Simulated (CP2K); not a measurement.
An input for CP2K 2026.2 (NiTe2):

File nite2_scf.inp:

```
&GLOBAL
  PROJECT nite2_scf
  RUN_TYPE ENERGY_FORCE
  PRINT_LEVEL LOW
&END GLOBAL
&FORCE_EVAL
  METHOD QS
  STRESS_TENSOR ANALYTICAL
  &DFT
    BASIS_SET_FILE_NAME BASIS_MOLOPT
    POTENTIAL_FILE_NAME GTH_POTENTIALS
    UKS T
    MULTIPLICITY 1
    PLUS_U_METHOD MULLIKEN
    &MGRID
      CUTOFF 600
      REL_CUTOFF 60
      NGRIDS 4
    &END MGRID
    &QS
      METHOD GPW
      EPS_DEFAULT 1.0E-10
    &END QS
    &KPOINTS
      SCHEME MONKHORST-PACK 6 6 4
      GAMMA_CENTERED T
      SYMMETRY T
      SYMMETRY_BACKEND SPGLIB
    &END KPOINTS
    &SCF
      SCF_GUESS ATOMIC
      EPS_SCF 1.0E-6
      MAX_SCF 150
      ADDED_MOS 24 24
      CHOLESKY OFF
      EPS_EIGVAL 1.0E-7
      &DIAGONALIZATION ON
        ALGORITHM STANDARD
      &END DIAGONALIZATION
      &MIXING ON
        METHOD BROYDEN_MIXING
        ALPHA 0.2
        BETA 1.5
        NBUFFER 10
      &END MIXING
      &SMEAR ON
        METHOD GAUSSIAN
        SIGMA [eV] 0.05
      &END SMEAR
    &END SCF
    &XC
      &XC_FUNCTIONAL
        &GGA_X_PBE_SOL
        &END GGA_X_PBE_SOL
        &GGA_C_PBE_SOL
        &END GGA_C_PBE_SOL
      &END XC_FUNCTIONAL
    &END XC
    &PRINT
      &KPOINTS ON
      &END KPOINTS
      &MULLIKEN ON
      &END MULLIKEN
      &MO ON
        ENERGIES T
        OCCUPATION_NUMBERS T
        &EACH
          QS_SCF 0
        &END EACH
        ADD_LAST NUMERIC
      &END MO
      &PLUS_U ON
        &EACH
          QS_SCF 0
        &END EACH
        ADD_LAST NUMERIC
      &END PLUS_U
    &END PRINT
  &END DFT
  &SUBSYS
    &CELL
      A 7.7219951000 0.0000000000 0.0000000000
      B -1.9304987800 3.3437219600 0.0000000000
      C 0.0000000000 0.0000000000 5.2969990700
      PERIODIC XYZ
    &END CELL
    &COORD
      SCALED
      Ni1 0.0000000000 0.0000000000 0.0000000000
      Ni2 0.5000000000 0.0000000000 0.0000000000
      Te  0.1666666666 0.6666666667 0.2500000000
      Te  0.6666666666 0.6666666667 0.2500000000
      Te  0.3333333334 0.3333333333 0.7500000000
      Te  0.8333333333 0.3333333333 0.7500000000
    &END COORD
    &KIND Ni1
      ELEMENT Ni
      BASIS_SET DZVP-MOLOPT-SR-GTH-q18
      POTENTIAL GTH-PBE-q18
      MAGNETIZATION 4.0
      &DFT_PLUS_U
        L 2
        U_MINUS_J [eV] 8.0
      &END DFT_PLUS_U
    &END KIND
    &KIND Ni2
      ELEMENT Ni
      BASIS_SET DZVP-MOLOPT-SR-GTH-q18
      POTENTIAL GTH-PBE-q18
      MAGNETIZATION -4.0
      &DFT_PLUS_U
        L 2
        U_MINUS_J [eV] 8.0
      &END DFT_PLUS_U
    &END KIND
    &KIND Te
      BASIS_SET DZVP-MOLOPT-SR-GTH-q6
      POTENTIAL GTH-PBE-q6
    &END KIND
    &PRINT
      &ATOMIC_COORDINATES ON
      &END ATOMIC_COORDINATES
      &CELL ON
      &END CELL
    &END PRINT
  &END SUBSYS
  &PRINT
    &FORCES ON
    &END FORCES
    &STRESS_TENSOR ON
    &END STRESS_TENSOR
  &END PRINT
&END FORCE_EVAL
```

Potentials or basis: GTH_POTENTIALS Ni GTH-PBE-q18, Te GTH-PBE-q6; DZVP-MOLOPT-SR-GTH basis.

Command:

```sh
$ OMP_NUM_THREADS=2 cp2k.psmp -i nite2_scf.inp -o nite2_scf.out
```

Q: How does this run end?

A: The run stopped without a result. It printed:

nite2_scf.out:

```text

 CP2K| version string:                                       CP2K version 2026.2
 CP2K| Input file name                                             nite2_scf.inp

 GLOBAL| Force Environment number                                              1
 GLOBAL| Basis set file name                                        BASIS_MOLOPT
 GLOBAL| Potential file name                                      GTH_POTENTIALS
 GLOBAL| MM Potential file name                                     MM_POTENTIAL
 GLOBAL| Coordinate file name                                      __STD_INPUT__
 GLOBAL| Method name                                                        CP2K
[... 36 lines left out ...]
 *******************************************************************************
 *   ___                                                                       *
 *  /   \                                                                      *
 * [ABORT]                                                                     *
 *  \___/        Magnetization value cannot be imposed for this atom type      *
 *    |                                                                        *
 *  O/|                                                                        *
 * /| |                                                                        *
 * / \                                                    qs_kind_types.F:3524 *
 *******************************************************************************

 ===== Routine Calling Stack =====

            1 CP2K
```

The PBEsol+U single point behind this (6 atoms in its input) lasted 0.26 s of wall time on 2 threads of Arm Neoverse V1. The host was shared with other jobs.
